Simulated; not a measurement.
## All-electron DFT: Ta3Sb

System: a strained, rattled cell of Ta3Sb, made from a database structure.

PBE on full-potential LAPW: scalar-relativistic, point nucleus. 2×2×2 (half-step shift) k-points (coarse, not zone-converged), Fermi–Dirac occupations at kT = 0.15 eV. For a metal, stress, forces and moments on so few k-points can be far from the converged ones. The run is spin-unpolarised. Labels count atoms in the order given.

Lattice vectors (Å):
```
 5.2585 -0.0539 -0.0057
-0.0539  5.4612 -0.1650
-0.0057 -0.1650  5.2306
```

| atom | x | y | z (fractional) |
| --- | --- | --- | --- |
| Ta1 | 0.0026 | 0.4026 | 0.7152 |
| Ta2 | 0.2371 | 0.1632 | 0.2150 |
| Ta3 | 0.4941 | 0.4399 | 0.7484 |
| Ta4 | 0.2180 | 0.6743 | 0.2476 |
| Ta5 | 0.7504 | 0.9399 | 0.9817 |
| Ta6 | 0.7546 | 0.8968 | 0.4555 |
| Sb7 | 0.7351 | 0.4040 | 0.2343 |
| Sb8 | 0.2834 | 0.9272 | 0.7438 |

| atom | Fx (eV/Å) | Fy (eV/Å) | Fz (eV/Å) |
| --- | --- | --- | --- |
| Ta1 | -0.516 | 1.622 | 1.605 |
| Ta2 | -0.316 | 0.949 | 2.185 |
| Ta3 | 0.359 | -1.486 | -1.689 |
| Ta4 | 1.556 | -0.760 | -1.634 |
| Ta5 | 0.869 | -2.357 | -1.912 |
| Ta6 | -0.195 | 1.929 | 2.515 |
| Sb7 | -0.169 | 0.533 | 0.159 |
| Sb8 | -1.587 | -0.432 | -1.229 |

Stress tensor (GPa, compression positive):
```
 2.44  1.22  1.09
 1.22 -5.38  4.44
 1.09  4.44  5.43
```

The all-electron E − TS, for this scheme is -2900524.051 eV and the pressure is 0.83 GPa. The largest force is 3.176 eV/Å.
